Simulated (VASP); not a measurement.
Here is a VASP 6.6.1 calculation.

The input INCAR:

```
  ALGO = Normal
  EDIFF = 1E-6
  EDIFFG = -0.01
  ENCUT = 520
  GGA = PE
  IBRION = 2
  ISIF = 2
  ISMEAR = -1
  LASPH = T
  LCHARG = F
  LREAL = F
  LWAVE = F
  NELM = 100
  NSW = 40
  PREC = Accurate
  SIGMA = 0.02
```

Contents of KPOINTS:

```
k-points
0
Gamma
  8 8 5
```

File POSCAR:

```
PtS
1.0
    3.4944617300      0.0000000000      0.0000000000
    0.0000000000      3.4944617300      0.0000000000
    0.0000000000      0.0000000000      6.1162938900
Pt S
2 2
Selective dynamics
Direct
   -0.0022100000      0.5002230000      0.0013040000  F F F
    0.5000630000     -0.0017970000      0.4977250000  T T T
   -0.0003430000     -0.0009970000      0.2489040000  T T T
   -0.0024380000      0.0010780000      0.7498990000  T T T
```

Potentials or basis: VASP PAW PBE potentials, release 64 (Pt, S).

Command:

```sh
$ cat potpaw_PBE.64/Pt/POTCAR potpaw_PBE.64/S/POTCAR > POTCAR
$ mpirun -np 1 vasp_std > vasp.out
```

Q: What does it give for the band gap on the k mesh?

A: 0.40 eV, direct.

Q: What does it give for the energy gained by relaxing?

A: 0.8 meV/atom.

Step by step:
```
step  energy change (eV)  largest force (eV/Å)  pressure (GPa)
   1              0.0000                0.2246            2.27
   2             -0.0019                0.2010            2.26
   3             -0.0019                0.1992            2.26
   4             -0.0027                0.1242            2.25
   5             -0.0030                0.0619            2.25
   6             -0.0031                0.0379            2.25
   7             -0.0032                0.0320            2.25
   8             -0.0032                0.0149            2.25
```

Caveat: spin-orbit coupling is left out, which moves the levels of the heavy elements; an odd mesh through Γ misses points on the zone boundary, where band edges often lie.

The PBE relaxation behind this (4 atoms in its input) took 8.2 min (wall time) on one MPI rank of Intel Xeon 6975P-C (Granite Rapids). The host was shared with other jobs.
